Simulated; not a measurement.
Runs of the program on Ti2C. The structure is trigonal, space group R-3m (No. 166). Conventional cell: a = 3.081 Å, b = 3.081 Å, c = 14.441 Å, α = 90.00°, β = 90.00°, γ = 120.00°. Ti (site symmetry 3m) has 3 C at 2.11 Å as nearest neighbours. C (site symmetry -3m) is surrounded by 6 Ti at 2.11 Å. The cell comes from a database or a generator and needn't be the stable form of this composition.

```tsv
level	U	hubbard projectors	double counting	gap on the mesh (eV)	pressure (GPa)	relaxed volume (Å³/atom)
PBEsol+U	Ti d U = 3 eV	ortho-atomic (the default)	fll (the default)	none	0.0	13.13
PBE+D4	-	-	-	none	0.0	12.98
PBEsol+U	Ti d U = 2 eV	ortho-atomic (the default)	fll (the default)	none	0.0	13.03
PBEsol	-	-	-	none	0.0	(a)
```

Alike in all rows: task relaxation of cell and atoms; potentials or basis built-in PAW; no spin polarisation; cell relaxed; k mesh 10 × 10 × 10; cutoff (eV) 420; smearing fermi-dirac 0.05 eV.

Problem. Fill in the values left out.

Solution. (a) 12.84.

Caveats: the plane-wave basis is chosen anew once the cell has moved, so the energies of steps on either side of that aren't comparable; the PAW data sets come from PBE, with cores solved anew for the run's functional, which leaves a small shift of forces and pressure (some runs); U without spin polarisation on a metal has little footing (some runs); the U is typed as a test and isn't derived for this compound (some runs); pairwise dispersion overbinds metals, which lowers pressure and volume (some runs).

A gap of «none» marks a metal or a gap under the smearing width.

Wall times with 3 atoms in the input: PBEsol cell relaxation, 13 s; PBE+D4 cell relaxation, 16 s; PBEsol+U cell relaxation (2 runs), 15 to 18 s each. They ran on 2 threads of Arm Neoverse V2. Launch command: `dft run input.yaml --threads 2 --pin off --max-ram 5632MiB --backend cpu --events-out ev --progress --plain --runs-dir out`. This isn't a like-for-like benchmark. The hosts were shared, and the program was a development build.
